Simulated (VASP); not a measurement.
SiC2N4, 14 atoms in the cell. Symmetry: Pn-3m, No. 224, cubic system. The conventional cell has a = 6.684 Å, b = 6.684 Å, c = 6.684 Å, α = 90.00°, β = 90.00°, γ = 90.00°. Around Si (site symmetry -43m) lie 4 N at 1.69 Å. C (site symmetry -3m) has 2 N at 1.21 Å as nearest neighbours. N (site symmetry 3m) is surrounded by 1 C at 1.21 Å. The cell comes from a database or a generator and needn't be the stable form of this composition.

```yaml
Program: VASP 6.6.1
Task: electric field gradients
Functional: PBE
Potentials_or_basis: VASP PAW PBE potentials, release 64 (Si, C, N)
Cutoff: 520 eV
k_mesh: 3 × 3 × 3
Occupations: gaussian, width 0.01 eV
Spin: no spin polarisation
Dipole_correction: no
Further_INCAR_settings: ALGO = Normal; EDIFF = 1e-08; NBANDS = 45
```

Potentials or basis: VASP PAW PBE potentials, release 64 (Si, C, N).

Run with:

```sh
$ cat potpaw_PBE.64/Si/POTCAR potpaw_PBE.64/C/POTCAR potpaw_PBE.64/N/POTCAR > POTCAR
$ mpirun -np 1 vasp_std > vasp.out
```

Hardware: 1 thread of AMD EPYC 9R45 96-Core Processor (Zen 5), on a shared host.

Task: How long does it take, and how much memory?

Result: It took 40 s on 1 thread of AMD EPYC 9R45 96-Core Processor (Zen 5), with other jobs on the host, peak memory 0.33 GiB. Counts: scf iterations 19, k points 4.
